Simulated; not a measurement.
# SiC (P6_3mc): calculation of the dielectric tensor and Born charges from a Python script

How polarisable is SiC (P6_3mc), and how large are its Born charges? Aim: a calculation of the dielectric tensor and Born charges, for SiC (P6_3mc), run from a script.

Computed with the Python package of the program. Level of theory: DFT LDA, plane waves, PAW.

**Experimental background.**

The hexagonal space group P6₃mc covers several stackings of SiC, so each value below belongs to the polytype named.

For 6H at 292 K, polarised infrared reflectance puts the E1(TO) mode at 797.5 cm⁻¹ and the LO mode for E ⊥ c at a wavelength of 10.26 µm [2]. The TO value is a one-oscillator fit to a gray crystal, with reflectance scaled to a 97% maximum; the colour is linked to impurities that should not affect the main band [2].

For E ∥ c, A1(TO) is fitted at 787.8 cm⁻¹; its position is hard to constrain but clearly below that for E ⊥ c [2]. The corresponding A1(LO) is 966.9 cm⁻¹ with one oscillator and 968.9 cm⁻¹ with four [2]. Compiled 6H dielectric constants along c are 10.03 (static) and 6.70 (high-frequency) [3]. Their ratio, about 1.5, matches the squared LO/TO frequency ratio; this is a consistency check rather than independent support, since static constants of SiC are commonly derived from phonon frequencies by this very relation.

The four-oscillator fit adds weak features at 836.0 (broad), 883.7 and 888.5 cm⁻¹; the source suggests that impurities are connected with the strength of the folded modes [2]. A synthetic moissanite gem shows a further weak mode at 970.0 cm⁻¹ for E ⊥ c, which the source finds consistent with zone folding [2].

Hard X-ray photoemission from n-type 4H wafers, through about 10 nm of annealed SiO₂ on the Si face, gives C 1s at 282.7 eV, alike for four annealing atmospheres [6]. For the N₂-annealed sample, Si 1s lies at 1840.5 ± 0.1 eV, and Si 2s at 151.8 and 151.9 ± 0.1 eV with 6 and 4 keV photons [6]. These energies depend on the Fermi level, so splittings compare better with theory than absolute positions.

Compiled 6H bond lengths are 1.886 Å (three bonds) and 1.894 Å (along the stacking axis) [7]. Compiled cyclotron-resonance masses for 6H are 0.66 ± 0.02 (perpendicular) and 1.85 ± 0.03 m₀ (parallel) for holes, and 0.48 ± 0.02 m₀ for electrons (perpendicular) [8].

The compiled 6H indirect gap, 3.02 eV, is labelled room temperature [4] but matches the known low-temperature excitonic gap. Zero-point motion and exciton binding both place such an edge below a static quasiparticle gap.

Raman lines of a natural 6H grain from siliceous breccia include A1(LO) at 963.0 ± 0.3 cm⁻¹, below both infrared results, and E2(TO) at 762.0 and 783.0 ± 0.3 cm⁻¹ [1]. The E2 lines are unusual, lying some 5 cm⁻¹ below their customary positions.

Several compiled values are doubtful. The 4H c axis of 10.053 Å [3] is roughly 0.3% short. The 6H expansion along a, 4.3 × 10⁻⁶ /K [5], is too high for room temperature, where about 3 × 10⁻⁶ /K is usual. The 4H exciton binding energy of 35 meV [9] compares with a usual 20 meV. The 6H "optical phonon energy" of 0.104 eV [10] falls between the zone-centre TO and LO energies and represents neither.

Sources

[1] "Insight into the structural, elastic and electronic properties of a new orthorhombic 6O-SiC polytype" (2020, doi:10.1038/s41598-020-64415-4)
[2] "Optical properties of silicon carbide for astrophysical applications I. New laboratory infrared reflectance spectra and optical constants" (2008, arXiv:0803.1210)
[3] a printed reference work, on basic parameters of silicon carbide polytypes
[4] a printed reference work, on semiconductor band gaps, excitons and lattice parameters
[5] a printed reference work, on material properties of III-nitride semiconductors and SiC
[6] "Effects of nitridation on SiC/SiO$_2$ structures studied by hard X-ray photoelectron spectroscopy" (2019, arXiv:1912.06592)
[7] a printed reference work, on structural, mechanical and thermal properties of silicon carbide polytypes
[8] a printed reference work, on effective masses and transport in group IV semiconductors
[9] a printed reference work, on zinc oxide ultraviolet photodetectors and wide-gap semiconductors
[10] a printed reference work, on MESFET devices and semiconductor material properties

The values used for the comparison:

“Silicon carbide diodes for neutron detection”, 2020, arxiv:2009.14696 quotes, for a bulk crystal of SiC: band gap 3.33 eV.

The results are compared with them further down.

### Step 1. The structure

Symmetry: P6_3mc, No. 186, hexagonal system. The conventional cell has a = 3.076 Å, b = 3.076 Å, c = 5.048 Å, α = 90.00°, β = 90.00°, γ = 120.00°. Around Si (site symmetry 3m) lie 4 C at 1.87 to 1.94 Å. C (site symmetry 3m) has 4 Si at 1.87 to 1.94 Å as nearest neighbours.

No structure file is read: the coordinates are typed or built in the script.

### Step 2. The code

sic.py

```python
import warnings

import dft as az
import numpy as np


def main() -> None:
    warnings.simplefilter("ignore", az.DeckWarning)

    crystal = (
        az.Lattice.from_parameters(3.076, 3.076, 5.048, alpha=90, beta=90, gamma=120)
        .space_group(186)
        .atom("Si", [1 / 3, 2 / 3, 0.0])
        .atom("C", [1 / 3, 2 / 3, 0.385])
    )

    job = (
        crystal.calculation()
        .kpoints(6, 6, 4, center="gamma")
        .functional("lda")
        .occupations("fixed")
        .dielectric()
    )
    out = job.run(threads=1, backend="cpu")
    response = out.dielectric
    eps = np.asarray(response.eps_inf)

    values = np.linalg.eigvalsh(eps)
    print("principal values of eps_inf:", np.round(values, 3))
    print("refractive indices:", np.round(np.sqrt(values), 3))
    for index, (site, z) in enumerate(zip(out.lattice.sites, response.zstar_e)):
        print("Born charge tensor of", site.symbol, index)
        print(np.round(z, 3) + 0.0)
    print(f"charge neutrality missed by {response.zstar_sum_residual_pre_e:.4f} e before the sum rule")


if __name__ == "__main__":
    main()
```

### Step 3. What the engine is handed

The package turns the script's settings into the engine's input:

```yaml
crystal:
  lattice:
    a: 3.076
    b: 3.076
    c: 5.048
    alpha: 90.0
    beta: 90.0
    gamma: 120.0
  space_group: 186
  atoms:
    - { symbol: Si, position: [0.3333333333333333, 0.6666666666666666, 0.0] }
    - { symbol: C, position: [0.3333333333333333, 0.6666666666666666, 0.385] }
kpoints:
  mp_grid:
    grid: [6, 6, 4]
    shift: [0.0, 0.0, 0.0]
hamiltonian:
  xc: lda
scf:
  occupations:
    method: fixed
dielectric: {}
```

### Step 4. The run

The run is started by

```console
$ python sic.py
```

What it wrote:

```text
principal values of eps_inf: [6.893 6.893 7.458]
refractive indices: [2.625 2.625 2.731]
Born charge tensor of Si 0
[[2.685 0.    0.   ]
 [0.    2.685 0.   ]
 [0.    0.    2.924]]
Born charge tensor of Si 1
[[2.685 0.    0.   ]
 [0.    2.685 0.   ]
 [0.    0.    2.924]]
Born charge tensor of C 2
[[-2.685  0.     0.   ]
 [ 0.    -2.685  0.   ]
 [ 0.     0.    -2.924]]
Born charge tensor of C 3
[[-2.685  0.     0.   ]
 [ 0.    -2.685  0.   ]
 [ 0.     0.    -2.924]]
charge neutrality missed by 0.0023 e before the sum rule
```

Wall time 40 s (1 thread of Arm Neoverse V1, shared host); peak memory 0.57 GiB.

Lines on the test bed's own set-up are left out of the output.

### Step 5. The run's own record

From the engine's report, whether the script printed it or not:

| item | value |
| --- | --- |
| SCF cycles in all | 11 |
| k-points solved | 47 |
| plane waves | 785 |
| bands | 12 |
| valence electrons | 16 |
| free energy (eV) | -1704.33689 |
| Fermi level (eV) | 9.546 |
| lowest empty less highest filled level on the mesh, by band count (eV) | 2.209 |

### Step 6. Dielectric tensor and Born charges

Electronic dielectric tensor:

```
6.893 0.000 0.000
0.000 6.893 0.000
0.000 0.000 7.458
```

| atom | Z*xx | Z*yy | Z*zz |
| --- | --- | --- | --- |
| Si1 | 2.685 | 2.685 | 2.924 |
| Si2 | 2.685 | 2.685 | 2.924 |
| C3 | -2.685 | -2.685 | -2.924 |
| C4 | -2.685 | -2.685 | -2.924 |

### Step 7. Results

| quantity | value |
| --- | --- |
| free energy | -1704.3369 eV (-426.0842 eV/atom) |
| gap on the mesh | 2.21 eV |
| electronic dielectric constant | 6.89 to 7.46 |
| largest mean Born charge | +2.76 e on Si |

The mean electronic dielectric constant of 7.08 means a refractive index near 2.66 below the gap, with birefringence. The ions' share of the static constant isn't in it. On the mesh the gap is 2.21 eV; the true edges may lie between its points. A measured gap of SiC is 3.33 eV (quoted in “Silicon carbide diodes for neutron detection”, 2020, arxiv:2009.14696); the calculated 2.21 eV misses it by -33.7 %. 3 values of this kind are on record in papers (3.02 to 3.33 eV); this one was drawn at random among those near their median. The measured c of this compound is far from this cell's, so the row may belong to another stacking. Semilocal functionals underestimate gaps, which is the main cause of such a shortfall; excitons and temperature, left out, lower measured gaps and so can't explain it. What to keep in mind:
- With fixed filling the reported Fermi level is the top filled level among the k-points of the SCF.
- Averages over directions belong to no single polarisation, least of all in layered crystals.
- This is the electronic (clamped-ion) response; a semilocal gap that is too small tends to raise it. The typed mesh is that of the SCF; the response is solved on denser meshes that the run picks.
